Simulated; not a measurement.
**Choice of functional: C**

```
CELL_PARAMETERS angstrom
0.00000 1.78340 1.78340
1.78340 0.00000 1.78340
1.78340 1.78340 0.00000
ATOMIC_POSITIONS crystal
C 0.50000 0.50000 0.50000
C 0.75000 0.75000 0.75000
```

Atoms are numbered in the order listed.

The cell is COD entry 9008564, as deposited and not checked against the literature; nothing was relaxed.

One fixed cell is solved with several functionals by PAW with the default files, scalar-relativistically. A positive pressure means that the functional wants a larger cell.

The PAW files were made with PBE; their cores are remade for each functional.

Settings: a Γ-centred 20×20×20 k mesh, Fermi–Dirac smearing of 0.08 eV, cutoff 420 eV, no spin polarisation.

Cutoffs: PBE 420 eV, LDA 420 eV, PBEsol 420 eV, r²SCAN 500 eV.

| setting | P (GPa) | gap over the k mesh and a high-symmetry path (eV) | lowest level at Γ above −25 eV, from the valence-band top or, without a gap, the Fermi level (eV) |
| --- | --- | --- | --- |
| PBE | 1.75 | 4.14 | -21.48 |
| LDA | ? | 4.11 | ? |
| PBEsol | -4.83 | 4.02 | -21.52 |
| r²SCAN | -2.44 | 4.35 | -22.67 |

**Question.** What belongs in the row "LDA", column "P (GPa)"?

**Answer.** -13.12.

**Question.** What belongs in the row "LDA", column "lowest level at Γ above −25 eV, from the valence-band top or, without a gap, the Fermi level (eV)"?

**Answer.** -21.33.

Run times: 4 timed runs behind this (inputs of 2 atoms) took 2.3 to 22 s of wall time each, on one thread of Arm Neoverse V1 (where recorded). Launch command of the longest: `dft run input.yaml --threads 1 --pin off --max-ram 2048MiB --backend cpu --events-out ev --progress --plain --runs-dir out`. Some hosts were shared, so the times are rough. The program was a development build.
